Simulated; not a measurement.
TiAu:

```
Au Ti
1.0
     3.25400    0.00000    0.00000
     0.00000    3.25400    0.00000
     0.00000    0.00000    3.25400
Au Ti
1 1
Direct
  0.00000 0.00000 0.00000
  0.50000 0.50000 0.50000
```

Measurements of this composition are mostly on another form, of space group No. 51.

| Property | Result |
| --- | --- |
| Program | unnamed code |
| Task | single point |
| Functional | PBE |
| Potentials or basis | built-in PAW |
| Cutoff | 420 eV (not typed: the program's choice for these potentials) |
| k mesh | 8 × 8 × 8 |
| Occupations | fermi-dirac, width 0.05 eV |
| Spin | no spin polarisation |

On this cell: pressure 1.2 GPa; largest force zero by symmetry; band gap on the k mesh none (metal or under the smearing width).

The same run follows on a disturbed copy (atoms moved at random, drawn with an rms of 0.05 Å):

```xyz
2
Lattice="3.2540 0.0000 0.0000 0.0000 3.2540 0.0000 0.0000 0.0000 3.2540" Properties=species:S:1:pos:R:3 pbc="T T T"
Au    0.0138   -0.0448    0.0241
Ti    1.6522    1.6364    1.6327
```

Problem. What does the disturbed cell give?

Solution. The energy (extrapolated to zero smearing) moves by +2.3 meV/atom; pressure 1.4 GPa; largest force 0.160 eV/Å; band gap on the k mesh none (metal or under the smearing width).

Forces in eV/Å, atoms in the order of the input:
```
Au   0.032  0.149 -0.051
Ti  -0.032 -0.149  0.051
```

Stress tensor (GPa, compression positive):
```
 1.37  0.03 -0.01
 0.03  1.34 -0.05
-0.01 -0.05  1.37
```

Cost: of two timed runs behind this (PBE single point; inputs of 2 atoms), the shorter needed 1.5 s of wall time and the longer 6.6 s, on 2 threads of Arm Neoverse V1. Launch command: `dft run input.yaml --threads 2 --pin off --max-ram 5120MiB --backend cpu --events-out ev --progress --plain --runs-dir out`. The hosts were shared, so the times are rough. The program was a development build.
